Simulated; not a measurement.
Crystal: BW2.

```
W B
1.0
    -2.78400    2.78400    2.37200
     2.78400   -2.78400    2.37200
     2.78400    2.78400   -2.37200
W B
4 2
Direct
  0.83080 0.66920 0.50000
  0.33080 0.83080 0.16160
  0.16920 0.33080 0.50000
  0.66920 0.16920 0.83840
  0.75000 0.75000 0.00000
  0.25000 0.25000 0.00000
```

| Property | Result |
| --- | --- |
| Program | unnamed code |
| Task | single point |
| Functional | PBEsol |
| Potentials or basis | all-electron LAPW, scalar-relativistic |
| Cutoff | 308 eV (chosen from the basis error) |
| Basis error allowed | 0.001 eV/atom |
| k mesh | 7 × 7 × 7 |
| Occupations | fermi-dirac, width 0.05 eV |
| Spin | no spin polarisation |

On this cell: pressure -3.4 GPa; largest force 0.106 eV/Å; band gap on the k mesh none (metal or under the smearing width).

The same run follows on a disturbed copy (atoms moved at random, drawn with an rms of 0.05 Å):

```xyz
6
Lattice="-2.7840 2.7840 2.3720 2.7840 -2.7840 2.3720 2.7840 2.7840 -2.3720" Properties=species:S:1:pos:R:3 pbc="T T T"
W     0.8827    1.8840    2.3427
W     1.8925   -0.9392    2.3579
W     1.8361    0.9311    0.0132
W     0.9358    3.7256    0.0479
B    -0.0243   -0.0102    3.5545
B    -0.0317    0.0183    1.2204
```

What does the disturbed cell give?

The energy (extrapolated to zero smearing) moves by +24.6 meV/atom; pressure -2.8 GPa; largest force 1.765 eV/Å; band gap on the k mesh none (metal or under the smearing width).

Forces in eV/Å, atoms in the order of the input:
```
W    1.251 -0.887  0.873
W   -1.283 -0.026  0.512
W   -0.563  0.606 -0.289
W   -0.030  0.548 -0.973
B    0.473  0.006 -0.087
B    0.151 -0.247 -0.037
```

Stress tensor (GPa, compression positive):
```
-3.09 -0.43  0.09
-0.43 -2.59  0.94
 0.09  0.94 -2.86
```

Of two timed runs behind this (PBEsol single point; inputs of 6 atoms), the shorter took 39 s of wall time and the longer 7 min, on 4 threads of Arm Neoverse V1. Launch command: `dft run input.yaml --threads 4 --pin off --max-ram 12288MiB --backend cpu --events-out ev --progress --plain --runs-dir out`. The hosts were shared, so the times are rough. The program was a development build.
